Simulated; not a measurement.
Runs of the program on PbO (Litharge). Symmetry: P4/nmm, No. 129, tetragonal system. The conventional cell has a = 3.990 Å, b = 3.990 Å, c = 5.010 Å, α = 90.00°, β = 90.00°, γ = 90.00°. Pb (site symmetry 4mm) is surrounded by 4 O at 2.33 Å. O (site symmetry -4m2) is surrounded by 4 Pb at 2.33 Å.

```tsv
task	level	spin	cell	k mesh	cutoff (eV)	smearing	points for each segment of the path	gap on the mesh (eV)	pressure (GPa)	largest force (eV/Å)
band structure	PBEsol	SOC, no magnetisation	as given	5 × 5 × 5	420	fermi-dirac 0.05 eV	14	-	-1.1	0.29
band structure	r2SCAN	off	as given	7 × 7 × 6	500	fermi-dirac 0.05 eV	14	1.71	-0.3	0.39
band structure	r2SCAN0	off	as given	4 × 4 × 3	500	fermi-dirac 0.05 eV	4	2.71	(b)	0.85
single point	LDA	off	as given	7 × 7 × 6	420	gaussian 0.05 eV	-	(c)	(d)	(a)
relaxation of cell and atoms	BLYP+D3(BJ)	off	relaxed	7 × 7 × 6	420	fermi-dirac 0.05 eV	-	1.60	0.0	-
```

Alike in all rows: potentials or basis built-in PAW.

Problem. Estimate the missing entries.

Solution. (a) 0.60; (b) -2.7; (c) 1.39; (d) -3.6.

Caveats: the PAW data sets come from PBE, with cores solved anew for the run's functional, which leaves a small shift of forces and pressure; spin-orbit coupling is left out, which as a rule narrows the gap of such compounds by several tenths of an eV (some runs); odd divisions of the mesh miss points on the zone boundary, where band edges often lie, so the gap on the mesh can be too wide (some runs); the k mesh misses the band edges, so the gap on the mesh is wider than the one along the path (some runs); the thresholds are loose for stress (some runs); the plane-wave basis is chosen anew once the cell has moved, so the energies of steps on either side of that aren't comparable (some runs).

A k mesh can miss the band edges, and rows without SOC leave out spin-orbit coupling on Pb.

Runs at the PBE level aren't shown here.

Wall-clock times with 4 atoms in the input: LDA single point, 4.3 s; r2SCAN band structure, 21 s; BLYP+D3(BJ) cell relaxation, 45 s; PBEsol band structure with spin-orbit coupling, 81 s; r2SCAN0 band structure, 11 min. They ran on 2 threads of Intel Xeon at 2.5 GHz (Skylake/Cascade Lake). Launch command: `dft run input.yaml --threads 2 --pin off --max-ram 5632MiB --backend cpu --events-out ev --progress --plain --runs-dir out`. This isn't a like-for-like benchmark. The hosts were shared, so the times are rough. The program was a development build.
